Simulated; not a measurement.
A relaxation computed with an electronic-structure code, from input to last step.

```yaml
crystal:
  lattice:
    - [-3.5566632816, -6.1603215093, 0.0]
    - [7.1133265633, 1.0e-10, 0.0]
    - [0.0, 0.0, 15.3316105713]
  atoms:
    - { symbol: Te, position: [0.1666666667, 0.8333333333, 0.6320701713] }
    - { symbol: Te, position: [0.1666666667, 0.3333333333, 0.6320701713] }
    - { symbol: Te, position: [0.6666666667, 0.8333333333, 0.6320701713] }
    - { symbol: Te, position: [0.6666666667, 0.3333333333, 0.6320701713] }
    - { symbol: Te, position: [0.3269916024, 0.159630469, 0.1304583261] }
    - { symbol: Te, position: [0.3312475408, 0.6652042937, 0.1303120829] }
    - { symbol: Te, position: [0.8333333333, 0.1666666667, 0.1320701713] }
    - { symbol: Te, position: [0.8216226408, 0.656026508, 0.1326810429] }
    - { symbol: Te, position: [0.3253541092, 0.1586676605, 0.3707074837] }
    - { symbol: Te, position: [0.3491334619, 0.6751701061, 0.3709746877] }
    - { symbol: Te, position: [0.8333333333, 0.1666666667, 0.3679298287] }
    - { symbol: Te, position: [0.8354291349, 0.6691173803, 0.3687639614] }
    - { symbol: Te, position: [0.1666666667, 0.8333333333, 0.8679298287] }
    - { symbol: Te, position: [0.1666666667, 0.3333333333, 0.8679298287] }
    - { symbol: Te, position: [0.6666666667, 0.8333333333, 0.8679298287] }
    - { symbol: Te, position: [0.6666666667, 0.3333333333, 0.8679298287] }
    - { symbol: Cr, position: [0.1563204262, 0.8268404764, 0.2478847037], spin: 3.0 }
    - { symbol: Mo, position: [0.1666666667, 0.3333333333, 0.25] }
    - { symbol: Mo, position: [0.6666666667, 0.8333333333, 0.25] }
    - { symbol: Mo, position: [0.6666666667, 0.3333333333, 0.25] }
    - { symbol: Mo, position: [0.3333333333, 0.1666666667, 0.75] }
    - { symbol: Mo, position: [0.3333333333, 0.6666666667, 0.75] }
    - { symbol: Mo, position: [0.8333333333, 0.1666666667, 0.75] }
    - { symbol: Mo, position: [0.8333333333, 0.6666666667, 0.75] }
  host:
    lattice:
      - [3.5566632817, 0.0, 0.0]
      - [-1.7783316409, 3.0801607546, 0.0]
      - [0.0, 0.0, 15.3316105713]
    atoms:
      - { symbol: Te, position: [0.3333333333, 0.6666666667, 0.6320701713] }
      - { symbol: Te, position: [0.6666666667, 0.3333333333, 0.1320701713] }
      - { symbol: Te, position: [0.6666666667, 0.3333333333, 0.3679298287] }
      - { symbol: Te, position: [0.3333333333, 0.6666666667, 0.8679298287] }
      - { symbol: Mo, position: [0.3333333333, 0.6666666667, 0.25] }
      - { symbol: Mo, position: [0.6666666667, 0.3333333333, 0.75] }
basis:
  ecutwfc: 420
  xc_grid: 2
kpoints:
  mp_grid: { grid: [2, 2, 2], shift: [0.0, 0.0, 0.0] }
hamiltonian:
  xc: pbe
scf:
  occupations: { method: gaussian, width: 0.01 }
output:
  forces: true
  stress: false
  eigenvalues: true
  populations: true
  charged_corrections:
    defect_position: [0.16666667, 0.83333333, 0.25]
    epsilon: [[19.933, 0.0, 0.0], [0.0, 19.933, 0.0], [0.0, 0.0, 6.4737]]
  write_density: true
  write_potential: true
  elf: true
  volumetric_format: npy
magnetization:
  spin_polarized: true
relax:
  adjacent_minimum: "off"
  f_tol: 0.025
  max_steps: 45
```

```bash
dft run input.yaml --threads 4 --pin off --max-ram 10240MiB --backend cpu --events-out ev --progress --plain --runs-dir out
```

The calculation used an electronic-structure code, DFT PBE, scalar-relativistic, plane waves, PAW.

The cell holds a point defect: Cr on a Mo site (c), neutral.

Of 4 frames 3 are shown, positions in Å and forces in eV/Å; the SCF threshold varies from step to step.

```xyz
24
Lattice="-3.5567 -6.1603 0.0000 7.1133 0.0000 0.0000 0.0000 0.0000 15.3316" Properties=species:S:1:pos:R:3:forces:R:3 pbc="T T T" step=1 free_energy_over_end_meV_per_atom=11.97
Te    5.3350   -1.0267    9.6907   -0.0012    0.0009   -0.0050
Te    1.7783   -1.0267    9.6907    0.0004   -0.0011   -0.0114
Te    3.5567   -4.1069    9.6907   -0.0013   -0.0014   -0.0072
Te    0.0000   -4.1069    9.6907    0.0014    0.0009   -0.0118
Te   -0.0275   -2.0144    2.0001   -0.2374    0.0720    0.6505
Te    3.5537   -2.0406    1.9979    0.3363    0.2067    0.5765
Te   -1.7783   -5.1336    2.0248   -0.0135    0.0072    0.0241
Te    1.7443   -5.0615    2.0342    0.2580   -0.6669   -0.0226
Te   -0.0285   -2.0043    5.6835   -0.1954   -0.0812   -0.8809
Te    3.5610   -2.1508    5.6876    0.1814    0.9769   -0.6955
Te   -1.7783   -5.1336    5.6410    0.1236   -0.1107   -0.0355
Te    1.7883   -5.1465    5.6537   -0.1976   -0.2640   -0.4447
Te    5.3350   -1.0267   13.3068   -0.0004    0.0023    0.0098
Te    1.7783   -1.0267   13.3068   -0.0002   -0.0005    0.0109
Te    3.5567   -4.1069   13.3068   -0.0009    0.0000    0.0110
Te    0.0000   -4.1069   13.3068    0.0003    0.0007    0.0105
Cr    5.3256   -0.9630    3.8005   -0.0965   -0.4234    0.3463
Mo    1.7783   -1.0267    3.8329    0.0543   -0.2471    0.2306
Mo    3.5567   -4.1069    3.8329   -0.0328   -0.0611   -0.1321
Mo    0.0000   -4.1069    3.8329   -0.1778    0.5886    0.3855
Mo    0.0000   -2.0534   11.4987   -0.0010    0.0003   -0.0037
Mo    3.5567   -2.0534   11.4987    0.0004   -0.0008   -0.0009
Mo   -1.7783   -5.1336   11.4987    0.0001    0.0012   -0.0031
Mo    1.7783   -5.1336   11.4987   -0.0002    0.0006   -0.0013
24
Lattice="-3.5567 -6.1603 0.0000 7.1133 0.0000 0.0000 0.0000 0.0000 15.3316" Properties=species:S:1:pos:R:3:forces:R:3 pbc="T T T" step=2 free_energy_over_end_meV_per_atom=3.17
Te    5.3346   -1.0265    9.6899    0.0007   -0.0013    0.0047
Te    1.7785   -1.0269    9.6888   -0.0007   -0.0017    0.0098
Te    3.5564   -4.1071    9.6895   -0.0002    0.0037    0.0015
Te    0.0003   -4.1067    9.6887   -0.0004    0.0018    0.0089
Te   -0.0694   -1.9975    2.0997    0.1183   -0.0543   -0.3691
Te    3.6113   -2.0086    2.0877   -0.1232   -0.1909   -0.2225
Te   -1.7772   -5.1320    2.0357    0.0207    0.0364   -0.0603
Te    1.7754   -5.1902    2.0561   -0.1211    0.2787    0.1807
Te   -0.0580   -2.0164    5.5708   -0.0456    0.1774    0.5711
Te    3.5912   -1.9890    5.5833    0.1152   -0.4536    0.3303
Te   -1.7594   -5.1508    5.6384   -0.2636    0.2264    0.1792
Te    1.7472   -5.1903    5.5853    0.2240    0.2227    0.1758
Te    5.3349   -1.0263   13.3081    0.0005   -0.0039   -0.0152
Te    1.7782   -1.0267   13.3082   -0.0006   -0.0017   -0.0119
Te    3.5566   -4.1070   13.3084    0.0003    0.0018   -0.0104
Te    0.0000   -4.1066   13.3082    0.0000    0.0029   -0.0110
Cr    5.3166   -1.0106    3.8387    0.0600    0.0590   -0.0949
Mo    1.7803   -1.0331    3.8438   -0.1088    0.4447   -0.3116
Mo    3.5562   -4.1088    3.8334    0.1032   -0.0266    0.1181
Mo   -0.0181   -4.0623    3.8500    0.0224   -0.7220   -0.4983
Mo   -0.0001   -2.0534   11.4983   -0.0006    0.0021    0.0086
Mo    3.5566   -2.0536   11.4987    0.0002    0.0038    0.0044
Mo   -1.7782   -5.1335   11.4983    0.0007   -0.0027    0.0066
Mo    1.7781   -5.1333   11.4987   -0.0013   -0.0026    0.0055
24
Lattice="-3.5567 -6.1603 0.0000 7.1133 0.0000 0.0000 0.0000 0.0000 15.3316" Properties=species:S:1:pos:R:3:forces:R:3 pbc="T T T" step=4 free_energy_over_end_meV_per_atom=0.00
Te    5.3337   -1.0247    9.7045   -0.0001    0.0001    0.0006
Te    1.7770   -1.0249    9.7046    0.0000   -0.0001    0.0002
Te    3.5551   -4.1047    9.7046   -0.0003    0.0003    0.0004
Te   -0.0011   -4.1048    9.7047    0.0000    0.0004    0.0002
Te   -0.0492   -2.0203    2.0582   -0.0038    0.0052    0.0044
Te    3.5939   -2.0205    2.0584    0.0042    0.0032    0.0012
Te   -1.7836   -5.1248    1.9899   -0.0057   -0.0022    0.0172
Te    1.7714   -5.1742    2.0587    0.0072   -0.0099   -0.0004
Te   -0.0515   -2.0175    5.5824    0.0095   -0.0132   -0.0091
Te    3.5963   -2.0189    5.5821   -0.0099   -0.0049   -0.0076
Te   -1.7847   -5.1257    5.6523    0.0039    0.0033   -0.0164
Te    1.7725   -5.1781    5.5822   -0.0022    0.0136   -0.0038
Te    5.3337   -1.0247   13.3222   -0.0002    0.0002    0.0010
Te    1.7770   -1.0250   13.3221    0.0000    0.0004    0.0018
Te    3.5551   -4.1046   13.3222   -0.0002    0.0001    0.0013
Te   -0.0010   -4.1047   13.3221   -0.0001    0.0000    0.0018
Cr    5.3289   -1.0181    3.8184    0.0000   -0.0013    0.0096
Mo    1.7725   -0.9949    3.8206    0.0000   -0.0080    0.0046
Mo    3.5709   -4.1104    3.8211   -0.0051    0.0043   -0.0003
Mo   -0.0262   -4.1100    3.8215    0.0031    0.0082    0.0062
Mo   -0.0016   -2.0513   11.5134    0.0000    0.0001   -0.0033
Mo    3.5556   -2.0513   11.5134   -0.0002    0.0001   -0.0031
Mo   -1.7797   -5.1315   11.5135    0.0002    0.0000   -0.0032
Mo    1.7771   -5.1318   11.5135   -0.0003    0.0002   -0.0032
```

It took 3.6 min on 4 threads of Oxide Virtual Turin-like Processor (Zen 5) (shared host), peak memory 3.9 GiB.

Spin-orbit coupling is left out, which matters for the bands of heavy elements. Only parallel moments were tried here.